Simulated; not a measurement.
# Li3Sb: the band gap up the ladder of functionals

One table from this session's results is given with a row withheld; the runs are named, their logs left out.

Code: an electronic-structure code. PAW datasets, plane waves. Computed at 0 K without zero-point motion; spin polarisation is off.

## Starting point

The cell was relaxed beforehand with r2SCAN.

Space group Fm-3m (No. 225), cubic; a = 6.542 Å in the conventional setting, 17.50 Å³ an atom. Around Li lie 8 Li at 2.83 Å; around Li lie 4 Li at 2.83 Å and 4 Sb at 2.83 Å; around Sb lie 8 Li at 2.83 Å.

Structure file:

```cif
data_structure
_symmetry_space_group_name_H-M 'P 1'
_symmetry_Int_Tables_number 1
_cell_length_a 4.6262
_cell_length_b 4.6262
_cell_length_c 4.6262
_cell_angle_alpha 60.000
_cell_angle_beta 60.000
_cell_angle_gamma 60.000
_cell_volume 70.01
loop_
_atom_site_label
_atom_site_type_symbol
_atom_site_fract_x
_atom_site_fract_y
_atom_site_fract_z
_atom_site_occupancy
Li1 Li 0.50000 0.50000 0.50000 1
Li2 Li 0.75000 0.75000 0.75000 1
Li3 Li 0.25000 0.25000 0.25000 1
Sb1 Sb 0.00000 0.00000 0.00000 1
```

The first run:

Contents of input.yaml:

```yaml
crystal:
  lattice:
    - [0.0, 3.2712371042, 3.2712371042]
    - [3.2712371042, 0.0, 3.2712371042]
    - [3.2712371042, 3.2712371042, 0.0]
  atoms:
    - { symbol: Li, position: [0.5, 0.5, 0.5] }
    - { symbol: Li, position: [0.75, 0.75, 0.75] }
    - { symbol: Li, position: [0.25, 0.25, 0.25] }
    - { symbol: Sb, position: [0.0, 0.0, 0.0] }
kpoints:
  mp_grid: { grid: [8, 8, 8] }
  band_path:
    path:
      - [[0.0, 0.0, 0.0], [0.5, 3.89407116529e-36, 0.5], [0.625, 0.25, 0.625]]
      - [[0.375, 0.375, 0.75], [0.0, 0.0, 0.0], [0.5, 0.5, 0.5], [0.5, 0.25, 0.75], [0.5, 3.89407116529e-36, 0.5]]
    npoints: 10
hamiltonian:
  xc: pbe
scf:
  occupations: { method: fermi_dirac, width: 0.02 }
  n_extra_bands: 5
output:
  forces: true
  stress: true
  eigenvalues: true
  write_density: true
  write_potential: true
  elf: true
  volumetric_format: npy
```

Started as:

```console
> dft run input.yaml --threads 2 --pin off --max-ram 18432MiB --backend cpu --events-out ev --progress --plain --runs-dir out
```

Among the steps run: PBE band path; r2SCAN; HSE06; PBE+SOC at the same geometry; Single point with PBE0; LDA; G0W0 on PBE; One-shot GW from PBE; DDH-PBE0; HSE06+SOC; Single point with r2SCAN0; LC-ωPBE at the same geometry.

One table of the session follows, with a row left open; its other results are not shown here.

```
                     level  gap (eV)
                       PBE      0.71
                    r2SCAN      1.10
                     HSE06      1.19
                   PBE+SOC      0.52
                      PBE0      1.79
                       LDA         ?
G0W0@PBE (208 empty bands)      1.31
G0W0@PBE (518 empty bands)      1.39
                  DDH-PBE0      1.12
                 HSE06+SOC      0.98
                   r2SCAN0      2.04
                   LC-ωPBE      5.02
```

Estimate the missing values for LDA.

As computed: gap (eV): 0.73. In the column «gap (eV)» it lies between PBE (0.71) and HSE06+SOC (0.98).

Meshes: PBE 8×8×8, r2SCAN 8×8×8, HSE06 6×6×6, PBE+SOC 8×8×8, PBE0 6×6×6, LDA 8×8×8, DDH-PBE0 6×6×6, HSE06+SOC 4×4×4, r2SCAN0 6×6×6, LC-ωPBE 6×6×6.

In words: PBE+SOC gives the least gap, 0.52 eV, and LC-ωPBE the largest, 5.02 eV. Against G0W0@PBE, PBE is short by 0.68 eV, at 51 % of it, and r2SCAN 79 %. PBE0 lies 0.60 eV above HSE06, which differs from it by screening the long-range exchange. The G0W0 figures hold for the stated bands, cutoff and mesh and aren't extrapolated.

Limits of these values: Warnings in the runs' records: stress scf threshold loose, stress exchange threshold loose.

Cost: 12 timed runs behind this (inputs of 4 atoms) took 1.1 s to 2.2 min of wall time each (median 42 s), on 2 threads of AMD EPYC 7R13 (Zen 3), plus one NVIDIA H100 GPU for 9 of the runs. Of these: LDA single point, 1.1 s on 2 threads; PBE band structure, 1.5 s on 2 threads; r2SCAN single point, 2.5 s on 2 threads; r2SCAN0 single point, 84 s on one NVIDIA H100 GPU, with 2 threads; PBE0 single point, 1.8 min on one NVIDIA H100 GPU, with 2 threads; HSE06 single point, 1.9 min on one NVIDIA H100 GPU, with 2 threads. Each time covers all that its run computed. The hosts were shared, so the times are rough. The program was a development build.
